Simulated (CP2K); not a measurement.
Crystal: V.

```xyz
1
Lattice="2.7642 0.0000 0.0000 1.1437 2.3202 0.0000 1.4067 0.9065 2.1109" Properties=species:S:1:pos:R:3 pbc="T T T"
V     0.0000    0.0000    0.0000
```

This isn't the form of V at room conditions, which is bcc.

Base run:

* Program: CP2K 2026.2
* Functional: PBE
* Potentials or basis: POTENTIAL_UZH V GTH-PBE-q13; DZVP-MOLOPT-PBE-GTH basis
* Density cutoff: 6123 eV
* k mesh: 9 × 9 × 10
* Occupations: fermi-dirac, width 0.05 eV
* Spin: collinear spin, ferromagnetic start
* Starting moments: [2.0] μB
* Fixed moment: 2 μB

Its results: pressure 44.2 GPa.

**Question.** The run is repeated on the same cell with these changes: fixed moment from 2 μB to 0 μB. What comes out?

**Answer.** Pressure 4.5 GPa.

Caveats: the basis of atomic orbitals isn't converged, which shifts pressures, moduli and gaps; the pressure on the cell as given is tens of GPa (some runs); the moment is held away from its start (some runs).

Cost: two timed runs behind this (PBE single point) took 2.8 min of wall time each, on one thread of Arm Neoverse V2. Launch command: `OMP_NUM_THREADS=1 cp2k.psmp -i v_scf.inp -o v_scf.out`. The hosts were shared, so the times are rough.
